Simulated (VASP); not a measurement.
Crystal: LaSi3Ru.

```
CELL_PARAMETERS angstrom
-2.13273 2.13273 4.98223
2.13273 -2.13273 4.98223
2.13273 2.13273 -4.98223
ATOMIC_POSITIONS crystal
La 0.99929 0.99929 0.00000
Ru 0.65565 0.65565 0.00000
Si 0.76066 0.26066 0.50000
Si 0.26066 0.76066 0.50000
Si 0.41773 0.41773 0.00000
```

The cell is a database's computed one.

| Quantity | Value |
| --- | --- |
| Program | VASP 6.6.1 |
| Task | single point |
| Functional | PBE |
| Potentials or basis | VASP PAW PBE potentials, release 64 (La, Ru_pv, Si) |
| Cutoff | 900 eV |
| k mesh | 6 × 6 × 6 |
| Occupations | gaussian, width 0.02 eV |
| Spin | no spin polarisation |

On this cell: pressure 0.9 GPa; largest force 0.091 eV/Å; band gap on the k mesh none (metal or under the smearing width).

The same run follows on a disturbed copy (grid = ENCUT=900 k=6x6x6 ISMEAR=0 SIGMA=0.02 PREC=Accurate EDIFF=1e-08 LREAL=False ADDGRID=False LASPH=True; atoms moved at random, drawn with an rms of 0.1 Å):

```
La Ru Si
1.0
    -2.13273    2.13273    4.98223
     2.13273   -2.13273    4.98223
     2.13273    2.13273   -4.98223
La Ru Si
1 1 3
Direct
  0.00652 0.00642 0.01408
  0.66168 0.63554 0.99102
  0.75751 0.26870 0.50285
  0.25587 0.76119 0.49391
  0.40723 0.42953 0.00852
```

Task: What does the disturbed cell give?

Result: The energy (extrapolated to zero smearing) moves by +23.6 meV/atom; pressure 0.9 GPa; largest force 1.565 eV/Å; band gap on the k mesh none (metal or under the smearing width).

Forces on the atoms (eV/Å):
```
La  -0.098 -0.260 -0.030
Ru   1.413 -0.671  0.010
Si  -1.019 -0.013 -0.043
Si   0.121  0.634 -0.165
Si  -0.417  0.310  0.228
```

Stress tensor (GPa, compression positive):
```
 0.89  0.18 -1.85
 0.18  0.54  0.91
-1.85  0.91  1.21
```

Of two timed runs behind this (PBE single point; inputs of 5 atoms), the shorter took 5.4 min of wall time and the longer 11 min, on one MPI rank of Intel Xeon 6975P-C (Granite Rapids). Launch command: `mpirun -np 1 vasp_std > vasp.out`. The hosts were shared, so the times are rough.
